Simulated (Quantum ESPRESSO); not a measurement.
Crystal: P2Ru.

```xyz
6
Lattice="5.1169 0.0000 0.0000 0.0000 5.8915 0.0000 0.0000 0.0000 2.8709" Properties=species:S:1:pos:R:3 pbc="T T T"
Ru    2.5585    2.9457    1.4354
Ru    0.0000    0.0000    0.0000
P     1.7310    5.1415    1.4354
P     3.3859    0.7500    1.4354
P     4.2895    3.6957    0.0000
P     0.8274    2.1958    0.0000
```

Base run:

| Property | Result |
| --- | --- |
| Program | Quantum ESPRESSO 7.5 |
| Functional | PBEsol |
| Potentials or basis | GBRV 1.5 PBEsol |
| Cutoff | 612 eV |
| Density cutoff | 4898 eV |
| k mesh | 5 × 5 × 9 |
| Occupations | fermi-dirac, width 0.05 eV |
| Spin | no spin polarisation |

Its results: band gap on the k mesh 0.65 eV, indirect (least direct gap 0.99 eV); pressure -2.3 GPa; largest force 0.165 eV/Å.

Task: The run is repeated on the same cell with these changes: functional from PBEsol to LDA; potentials or basis from GBRV 1.5 PBEsol to GBRV 1.5 LDA. What comes out?

Result: Band gap on the k mesh 0.64 eV, indirect (least direct gap 0.98 eV); pressure -5.2 GPa; largest force 0.209 eV/Å.

Caveats: the mesh misses the band edges, which the band path finds closer together.

Wall times with 6 atoms in the input: LDA band structure, 3.7 min on 2 MPI ranks of Arm Neoverse V1; PBEsol band structure, 4.5 min on 2 MPI ranks of AMD EPYC 7R43 (Zen 3). The times give a sense of scale, and aren't a controlled comparison. The hosts were shared with other jobs.
